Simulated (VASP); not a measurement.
Crystal: FeI2.

```
CELL_PARAMETERS angstrom
4.04000 0.00000 0.00000
-2.02000 3.49874 0.00000
0.00000 0.00000 6.75000
ATOMIC_POSITIONS crystal
I 0.66667 0.33333 0.75000
I 0.33333 0.66667 0.25000
Fe 0.00000 0.00000 0.00000
```

Base run:

* Program: VASP 6.6.1
* Functional: SCAN
* Potentials or basis: VASP PAW PBE potentials, release 64 (I, Fe)
* Cutoff: 520 eV
* k mesh: 8 × 8 × 4
* Occupations: fermi-dirac, width 0.05 eV
* Spin: collinear spin, ferromagnetic start
* Starting moments: [0.0, 0.0, 3.0] μB

Its results: pressure -1.7 GPa; net moment 4.00 μB per cell; site moments I +0.15; Fe +3.53 μB; largest force 0.633 eV/Å.

Task: The run is repeated on the same cell with these changes: functional from SCAN to r2SCAN. What comes out?

Result: Pressure -1.2 GPa; net moment 4.00 μB per cell; site moments I +0.14; Fe +3.54 μB; largest force 0.601 eV/Å.

Caveats: the PAW data sets were made with another functional, which shifts forces and pressure a little; the cell's inner coordinates are idealised or old, which leaves forces on the atoms.

Wall times with 3 atoms in the input: r2SCAN band structure, 9.7 min; SCAN band structure, 13 min. They ran on one MPI rank of Intel Xeon Platinum 8559C (Emerald Rapids). The times give a sense of scale, and aren't a controlled comparison. The hosts were shared with other jobs, which can slow a run.
